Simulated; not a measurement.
Input and command of a calculation (plane waves; scalar-relativistic PAW potentials unless the input names others):

```yaml
crystal:
  lattice:
    - [4.0056511012, 0.0, 0.0148573264]
    - [0.0, 4.0056786547, 0.0]
    - [-1.9954498209, 0.0, 1.9925742472]
  atoms:
    - { symbol: Al, position: [0.0, 0.0, 0.0], spin: 2.0 }
    - { symbol: Al, position: [0.5, 0.5, 0.0], spin: 2.0 }
basis:
  ecutwfc: 500
kpoints:
  mp_grid: { grid: [9, 9, 17] }
hamiltonian:
  xc: r2scan
scf:
  occupations: { method: tetrahedron_uncorrected }
  algorithm: direct_min
output:
  forces: true
  eigenvalues: true
  stress: true
magnetization:
  spin_polarized: true
```

```bash
dft run input.yaml --threads 8 --pin off --max-ram 20480MiB --backend cpu --events-out ev --progress --plain --runs-dir out
```

Abridged log:
```
Error: inconsistent input (scf.algorithm, scf.occupations.method): direct minimisation with tetrahedron occupations — the free energy that is minimised is that of smeared or fixed occupations, and a tetrahedron fill has neither; use a smearing scheme or fixed occupations, or the default algorithm without scf.convergence.dm_fallback
```

Apart from outputs, empty bands and the relaxation, which only the reference makes, the input differs from a reference run on usual settings in scf.algorithm: not typed → "direct_min"; scf.occupations.width: 0.1 → not typed; scf.occupations.method: "gaussian" → "tetrahedron_uncorrected"; magnetization: not typed → {"spin_polarized": true} (random starting moments). The reference, at the same geometry, ended its own course with pressure -0.64 GPa, largest force 0.000 eV/Å, no gap on the mesh. The program refused this input.